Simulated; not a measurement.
**Is this Sr3SnO structure a true minimum?**

It was relaxed at this level from a cell as deposited in COD.

Method: DFT PBE, scalar-relativistic, plane waves, PAW. Cutoff 420 eV; k points 8×8×8 on the computed 5-atom cell (Γ-centred); Gaussian smearing, width 0.10 eV; no spin polarisation.

The cell below (5 atoms, space group Pm-3m (No. 221)) is relaxed within its symmetry.

```
Sr Sn O
1.0
     5.17370    0.00000    0.00000
     0.00000    5.17370    0.00000
     0.00000    0.00000    5.17370
Sr Sn O
3 1 1
Direct
  0.00000 0.50000 0.50000
  0.50000 0.00000 0.50000
  0.50000 0.50000 0.00000
  0.00000 0.00000 0.00000
  0.50000 0.50000 0.50000
```

For the test a repeat of it with 10 atoms (edges 5.17, 5.17, 10.35 Å) was strained at random (σ = 1.5 % a component), the atoms were moved at random (σ = 0.05 Å), and all was relaxed again on a coarse 4×4×2 mesh (in the run’s order of axes) with 0.20 eV smearing, with no symmetry imposed.

Question: Does it come back?

Answer: It returns, within 1 meV/atom of the unmoved cell on that mesh and with the same symmetry when read at 0.1 Å (Cm at 0.01 Å, so small strains and shifts remain). No instability shows in this cell; modes of other wave vectors, which need another repeat, aren't tested.

Wall time of the runs, where recorded: PBE single point (10 atoms), 6.1 s; PBE cell relaxation (2 runs, 5 to 10 atoms), 18 to 61 s each. They ran on one thread of Intel Xeon 6975P-C (Granite Rapids). The times give a sense of scale, and aren't a controlled comparison. The hosts were shared with other jobs. The program was a development build.
